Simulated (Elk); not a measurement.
## Bands of Sr

```yaml
crystal:
  lattice:
    - [4.30120, 0.00000, 0.00000]
    - [-2.15060, 3.72495, 0.00000]
    - [0.00000, 0.00000, 7.04456]
  atoms:
    - { symbol: Sr, position: [0.33333, 0.66667, 0.25000] }
    - { symbol: Sr, position: [0.66667, 0.33333, 0.75000] }
```

Atoms are numbered in the order listed.

Structure from Materials Project entry mp-139 (possibly hypothetical), not relaxed further.

Computed with DFT, PBE, all-electron APW+lo, Dirac cores, scalar-relativistic bands with second-variational spin-orbit coupling in Elk 11.2.3 with local patches.

Sampling and basis: a Γ-centred 8×8×4 k mesh, Fermi–Dirac smearing of 0.0272 eV, R·Kmax = 8 on the mean sphere radius, lmax = 10, no spin polarisation; local orbitals for empty d or f shells were added to the species files; no run of a second program bears this one out, and levels, gaps and moments can depend on Elk's basis and start; second-variational spin–orbit splittings of p shells run somewhat low.

Points in fractions of the reciprocal vectors of this cell: Γ (0, 0, 0), M (0.5, 0, 0), K (0.333, 0.333, 0), A (0, 0, 0.5), L (0.5, 0, 0.5), H (0.333, 0.333, 0.5). The path runs Γ–M–K–Γ–A–L–H–A–L. Energies are in eV from the Fermi level; (×n) counts levels within 4 meV of each other, which need not be degenerate by symmetry.

**Question.** Metal or insulator at this level of theory?

**Answer.** No gap opens: metallic or semimetallic.

**Question.** Tabulate bands 16 to 23, counted from the lowest band of the run, along the path.

**Answer.** 
| k (1/Å) | point | band 16 | band 17 | band 18 | band 19 | band 20 | band 21 | band 22 | band 23 |
| --- | --- | --- | --- | --- | --- | --- | --- | --- | --- |
| 0.00 | Γ | -18.19 | -3.64 | -3.64 | -1.16 | -1.16 | -0.01 | -0.01 | 2.23 |
| 0.21 |  | -18.20 | -3.42 | -3.42 | -0.93 | -0.93 | -0.02 | -0.02 | 1.71 |
| 0.42 |  | -18.21 | -2.81 | -2.81 | -0.36 | -0.36 | -0.03 | -0.03 | 0.97 |
| 0.63 |  | -18.22 | -1.92 | -1.92 | 0.02 | 0.02 | 0.03 | 0.03 | 0.26 |
| 0.84 | M | -18.23 | -1.14 | -1.14 | -0.57 | -0.57 | 0.06 | 0.06 | 0.23 |
| 1.01 |  | -18.24 | -1.02 | -1.02 | -0.50 | -0.50 | 0.12 | 0.12 | 0.23 |
| 1.17 |  | -18.25 | -0.70 | -0.70 | -0.35 | -0.35 | 0.17 | 0.17 | 0.26 |
| 1.33 | K | -18.27 | -0.30 | -0.30 | -0.26 | -0.26 | -0.13 | -0.13 | 0.36 |
| 1.57 |  | -18.24 | -1.40 | -1.40 | 0.15 | 0.15 | 0.20 | 0.20 | 0.23 |
| 1.82 |  | -18.22 | -2.55 | -2.55 | -0.13 | -0.13 | 0.00 | 0.00 | 0.80 |
| 2.06 |  | -18.20 | -3.35 | -3.35 | -0.86 | -0.86 | -0.03 | -0.03 | 1.61 |
| 2.30 | Γ | -18.19 | -3.64 | -3.64 | -1.16 | -1.16 | -0.01 | -0.01 | 2.23 |
| 2.45 |  | -18.20 | -3.53 | -3.53 | -1.49 | -1.49 | 0.25 | 0.25 | 2.09 |
| 2.60 |  | -18.20 | -3.22 | -3.22 | -2.11 | -2.11 | 0.72 | 0.72 | 1.72 |
| 2.75 | A | -18.21 | -2.72 | -2.72 | -2.72 | -2.72 | 1.23 | 1.23 | 1.23 |
| 2.96 |  | -18.22 | -2.53 | -2.53 | -2.53 | -2.53 | 1.20 | 1.20 | 1.20 |
| 3.17 |  | -18.23 | -1.98 | -1.98 | -1.98 | -1.98 | 0.99 | 0.99 | 0.99 |
| 3.38 |  | -18.24 | -1.27 | -1.27 | -1.27 | -1.27 | 0.51 | 0.51 | 0.51 |
| 3.59 | L | -18.24 | -0.82 | -0.82 | -0.82 | -0.82 | 0.19 | 0.19 | 0.19 |
| 3.76 |  | -18.24 | -0.69 | -0.69 | -0.69 | -0.69 | 0.20 | 0.20 | 0.21 |
| 3.92 |  | -18.24 | -0.34 | -0.34 | -0.33 | -0.33 | 0.23 | 0.23 | 0.25 |
| 4.08 | H | -18.25 | 0.08 | 0.08 | 0.12 | 0.12 | 0.22 | 0.22 | 0.23 |
| 4.32 |  | -18.24 | -0.80 | -0.80 | -0.79 | -0.79 | 0.49 | 0.49 | 0.51 |
| 4.57 |  | -18.23 | -1.75 | -1.75 | -1.75 | -1.75 | 0.90 | 0.90 | 0.91 |
| 4.81 |  | -18.22 | -2.46 | -2.46 | -2.46 | -2.46 | 1.19 | 1.19 | 1.19 |
| 5.05 | A | -18.21 | -2.72 | -2.72 | -2.72 | -2.72 | 1.23 | 1.23 | 1.23 |

The Elk run behind this (2 atoms in its input) took 1.7 min of wall time on one thread of Arm Neoverse V1. The command was `OMP_NUM_THREADS=1 elk`. The host was shared, so the time is rough.
